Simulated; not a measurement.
# YRh: do energies and stresses tell the same story?

All numbers below come from an electronic-structure code, DFT r2SCAN, scalar-relativistic, plane waves, PAW.

Settings: cutoff 500 eV, Γ-centred mesh 12×12×12 on the computed 2-atom cell, Gaussian smearing of 0.10 eV; no spin polarisation.

Relaxed cell: Pm-3m, a = 3.417 Å, b = 3.417 Å, c = 3.417 Å, α = 90.00°, β = 90.00°, γ = 90.00°, 2 atoms in the primitive cell. Whether it is the stable form of this composition wasn't checked.

Energies at zero smearing and pressures from the stress tensor, at volumes with shape and atoms relaxed:
```
V (Å³/atom) E − E(first) (meV/atom) P (GPa)
     18.745                     0.00     8.21
     19.343                   -22.11     3.77
     19.941                   -28.90    -0.02
     20.540                   -22.59    -3.26
     21.138                    -5.10    -6.02
```

Problem. Check P = −dE/dV between neighbouring volumes, and get the bulk modulus from the pressures alone.

Solution. With 1 eV/Å³ = 160.2 GPa:
| middle V (Å³/atom) | −ΔE/ΔV (GPa) | mean P (GPa) |
| --- | --- | --- |
| 19.044 | 5.922 | 5.993 |
| 19.642 | 1.817 | 1.875 |
| 20.241 | -1.689 | -1.638 |
| 20.839 | -4.685 | -4.638 |

The two differ by 0.07 GPa at most. The mean of two end pressures misses the average over a step by about ΔV² P″/12, up to 0.06 GPa here; with that taken off 0.01 GPa remains. Around V = 19.941 Å³/atom, the two neighbours give B = −V ΔP/ΔV = 19.941 × 7.03 / 1.196 = 117.1 GPa, against B0 = 116.7 GPa from the Birch–Murnaghan fit of the energies.

Wall time of the runs with 2 atoms in the input, where recorded: r2SCAN single point (5 runs), 7.9 to 29 s each on one thread (processor not recorded); r2SCAN cell relaxation, 33 s on one thread of Arm Neoverse V2. Launch command: `dft run input.yaml --threads 1 --pin off --max-ram 2560MiB --backend cpu --events-out ev --progress --plain --runs-dir out`. This isn't a like-for-like benchmark. Some hosts were shared with other jobs. The program was a development build.
